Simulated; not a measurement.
## All-electron card of La₃Tl

```xyz
4
Lattice="5.0904 0.0000 0.0000 0.0000 5.0904 0.0000 0.0000 0.0000 5.0904" Properties=species:S:1:pos:R:3 pbc="T T T"
La    0.0000    2.5452    2.5452
La    2.5452    2.5452    0.0000
La    2.5452    0.0000    2.5452
Tl    0.0000    0.0000    0.0000
```

Atoms are numbered in the order listed.

Conventional cell: a = 5.090 Å, b = 5.090 Å, c = 5.090 Å, α = 90.00°, β = 90.00°, γ = 90.00°. La (atom 1) is surrounded by 8 La at 3.60 Å and 4 Tl at 3.60 Å. Tl (atom 4) has 12 La at 3.60 Å as nearest neighbours.

The cell is the one relaxed in the Materials Project (mp-371), not relaxed further here; entries there can be hypothetical.

Spin–orbit coupling is left out, though it moves levels of the heavy atoms by tenths of an eV or more.

Levels of theory: DFT, PBE, all-electron LAPW, scalar-relativistic; DFT, PBE, PAW with the program's default frozen-core files, scalar-relativistic.

For LAPW: a Γ-centred 7×7×7 k mesh, Fermi–Dirac smearing of 0.08 eV, basis error target 1 meV/atom, no spin polarisation. PAW takes a cutoff of 420 eV at this cell. The runs share mesh, smearing and spin set-up. Values come from LAPW unless marked.

| Item | Value |
| --- | --- |
| Band gap | none: bands cross the Fermi level, a metal |
| Density of states at the Fermi level (0.2 eV bin) | 7.53 states/eV per cell |
| Volume per atom | 32.98 Å³ |
| Pressure at this cell | -0.07 GPa |

(1) Give the computed value. Löwdin charges (with 0.04 e of the cell spilling out of the atomic basis, so their sizes and signs hang on that basis).

(2) Predict this quantity. Bader charges (from the PAW run).

## Answers

(1) La1 0.19, Tl4 -0.54 e.

(2) La1 +0.50, Tl4 -1.49 e.

Run times: of two timed runs behind this (inputs of 4 atoms), the shorter needed 23 s of wall time and the longer 45 s, on one thread (processor not recorded). The program was a development build.
